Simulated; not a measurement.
Debugging a single point of Al2O3, space group P-6m2 (the DFT code, driven from Python).

`scf.py`:
```python
"""Self-consistent field of Al2O3 at the given structure."""

import json
import sys

import dft as az
from pymatgen.analysis.ewald import EwaldSummation
from pymatgen.core import Structure

system = (
    az.Lattice.from_parameters(2.884325, 2.884325, 9.336754, alpha=90.0, beta=90.0, gamma=120.0)
    .atom("Al", [0.0, 0.0, 0.14999233])
    .atom("Al", [0.0, 0.0, 0.85000767])
    .atom("O", [1 / 3, 2 / 3, 0.22231692])
    .atom("O", [2 / 3, 1 / 3, 0.0])
    .atom("O", [1 / 3, 2 / 3, 0.77768308])
)

# settings of the run
base = (
    system.calculation()
    .functional("LDA")
    .pseudopotentials("paw")
    .basis(40 * az.bohr)
    .kpoints(7, 7, 2)
    .occupations("Fixed")
    .band_table()
    .bader_charges()
    .forces()
)
try:
    res = base.run()
except az.NonConvergedError as error:
    sys.exit(f"no convergence: {error}")
except az.RefusalError as error:
    sys.exit(f"input refused: {error}")
summary = res.report

for key in ("converged", "n_iterations", "n_electrons", "n_kpoints", "n_pw", "n_symmetry_ops", "free_energy_ev", "fermi_energy_ev"):
    print(f"{key:18s} {summary[key]}")

terms = summary["components"]
print({name: round(terms[name], 3) for name in ("e_kinetic", "e_hartree", "e_xc", "e_local", "e_nonlocal")})

edges = summary.get("band_edges_ev")
if edges:
    print(f"band edges on the mesh: {edges[0]:.3f} and {edges[1]:.3f} eV, gap {edges[1] - edges[0]:.3f} eV")
else:
    print("no band edges reported (a metal, or a gap too narrow for this smearing); Fermi level", round(summary["fermi_energy_ev"], 3), "eV")

final = Structure(res.lattice.cell_ang, [s.symbol for s in res.lattice.sites], [s.position_frac for s in res.lattice.sites])
# point charges of the Bader values: a model, not a term of the DFT energy
charges = [a.partial_charge_e for a in res.bader_charges().atoms]
shift = sum(charges) / len(charges)
ionic = final.copy()
ionic.add_oxidation_state_by_site([q - shift for q in charges])
print("Bader charges", [round(q, 3) for q in charges])
print(f"point-charge energy {EwaldSummation(ionic).total_energy / len(ionic):.3f} eV/atom")

if res.unlabelled_reasons:
    print("not a label:", res.unlabelled_reasons)
else:
    print(res.training_frame().splitlines()[0], "atoms in the frame")

keep = ["free_energy_ev", "energy_sigma0_ev", "fermi_energy_ev", "n_iterations", "converged", "magnetization_mub", "n_kpoints"]
with open("al2o3.json", "w") as handle:
    json.dump({key: summary[key] for key in keep}, handle, indent=1)
```

```console
$ python scf.py
Traceback (most recent call last):
  File "scf.py", line 24, in <module>
    .basis(40 * az.bohr)
     ~~~~~^^^^^^^^^^^^^^
  ...
dft.errors.InputError: .basis: cutoff is an energy (a number in eV, or e.g. 30 * az.Ry), got a length: Length(angstrom=21.167088436119997)
$ echo $?
1
```
(Library frames cut from the traceback.)

Why does it end like this?

The fault: the cutoff is given as a length, not an energy. Mended:

```diff
--- before
+++ after
@@ -23,3 +23,3 @@
     .pseudopotentials("paw")
-    .basis(40 * az.bohr)
+    .basis(470)
     .kpoints(7, 7, 2)
```

The mended script runs so:

`python scf.py` gives:
```text
converged          True
n_iterations       7
n_electrons        24.0
n_kpoints          16
n_pw               1557
n_symmetry_ops     12
free_energy_ev     -2698.5118756805864
fermi_energy_ev    1.5449643426108908
{'e_kinetic': 580.947, 'e_hartree': 1098.846, 'e_xc': -299.599, 'e_local': -2593.655, 'e_nonlocal': 169.773}
band edges on the mesh: 1.545 and 6.323 eV, gap 4.778 eV
Bader charges [2.504, 2.504, -1.655, -1.698, -1.655]
point-charge energy -25.416 eV/atom
5 atoms in the frame
```

File `al2o3.json` afterwards:
```json
{
 "free_energy_ev": -2698.5118756805864,
 "energy_sigma0_ev": -2698.5118756805864,
 "fermi_energy_ev": 1.5449643426108908,
 "n_iterations": 7,
 "converged": true,
 "magnetization_mub": 0.0,
 "n_kpoints": 16
}
```

Reading the output:
- Total energies depend on the potentials; only differences at equal settings carry meaning.
- Along an axis with an odd division the mesh misses the point at one half; a gap read on a finite mesh is an upper bound on this functional's gap.
- Semilocal gaps usually lie well under measured ones.
- The energy terms are those on the plane-wave grid, with the one-centre PAW part apart; the terms shown are only some of the summands, so they needn't add up to F.
- With fixed filling the reported Fermi level is the top filled level among the k-points of the SCF.
- The zero of the levels is a convention of the potentials, so an absolute Fermi energy is no work function.
- This cell is a computed structure, which may not be the phase found in nature.
- Levels are Kohn-Sham eigenvalues on this mesh.
- Finished in 33 s on 1 thread of Arm Neoverse V2, on a shared host, peak memory 0.39 GiB.

(Lines on the test bed's own set-up are left out of the output.)
